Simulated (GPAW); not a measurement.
HfN:

```
CELL_PARAMETERS angstrom
0.00000 2.25600 2.25600
2.25600 0.00000 2.25600
2.25600 2.25600 0.00000
ATOMIC_POSITIONS crystal
Hf 0.00000 0.00000 0.00000
N 0.50000 0.50000 0.50000
```

* Program: GPAW 26.7.0
* Task: relaxation of cell and atoms
* Functional: LDA
* Potentials or basis: the program's PAW data sets (release 1.2.1) made for this functional
* Cutoff: 800 eV
* Basis: pw
* k mesh: 10 × 10 × 10
* Occupations: fermi-dirac, width 0.05 eV
* Spin: no spin polarisation

At the start: pressure -8.9 GPa; volume 11.48 Å³/atom.

Task: How do energy, volume and symmetry change on relaxing?

Result: Over 4 steps the energy falls by 8.7 meV/atom and the volume is 11.13 Å³/atom (-3.0 %); space group Fm-3m (No. 225, to 0.05 Å).

Step by step:
| step | energy change (eV) | largest force (eV/Å) | pressure (GPa) | volume (Å³) |
| --- | --- | --- | --- | --- |
| 1 | 0.0000 | 0.0000 | -8.95 | 22.96 |
| 2 | -0.0126 | 0.0000 | -5.13 | 22.65 |
| 3 | -0.0172 | 0.0000 | 0.20 | 22.25 |
| 4 | -0.0173 | 0.0000 | 0.00 | 22.26 |

Final structure:
```
Hf N
1.0
     0.00000    2.23285    2.23285
     2.23285    0.00000    2.23285
     2.23285    2.23285    0.00000
Hf N
1 1
Cartesian
  0.0000 0.0000 0.0000
  2.2329 2.2329 2.2329
```

Caveat: the real-space grid changes only in steps as the cell moves.

Cost: the LDA cell relaxation behind this (2 atoms in its input) needed 78 s of wall time on one thread of Arm Neoverse V1. The host was shared, so the time is rough.
